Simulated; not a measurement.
Crystal: BaHCl.

```
CELL_PARAMETERS angstrom
4.40800 0.00000 0.00000
0.00000 4.40800 0.00000
0.00000 0.00000 7.20200
ATOMIC_POSITIONS crystal
Ba 0.50000 0.00000 0.78500
Ba 0.00000 0.50000 0.21500
Cl 0.50000 0.00000 0.35000
Cl 0.00000 0.50000 0.65000
H 0.50000 0.50000 0.00000
H 0.00000 0.00000 0.00000
```

Base run:

```yaml
Program: an electronic-structure code
Functional: LDA
Potentials_or_basis: built-in PAW
Cutoff: "420 eV (not typed: the program's choice for these potentials)"
k_mesh: 6 × 6 × 4
Occupations: fermi-dirac, width 0.05 eV
Spin: no spin polarisation
```

Its results: band gap on the k mesh 2.99 eV, direct; pressure -3.1 GPa; largest force 0.213 eV/Å.

Q: The run is repeated on the same cell with these changes: functional from LDA to PBEsol. What comes out?

A: Band gap on the k mesh 3.11 eV, direct; pressure -1.6 GPa; largest force 0.283 eV/Å.

PBEsol binds less tightly than LDA, so the same cell stands under more pressure.

Caveats: spin-orbit coupling is left out, which moves the levels of the heavy elements; the PAW data sets come from PBE, with cores solved anew for the run's functional, which leaves a small shift of forces and pressure.

Wall time of the runs with 6 atoms in the input: PBEsol band structure, 16 s; LDA band structure, 22 s. They ran on 2 threads of Arm Neoverse V1. The times give a sense of scale, and aren't a controlled comparison. The hosts were shared, so the times are rough. The program was a development build.
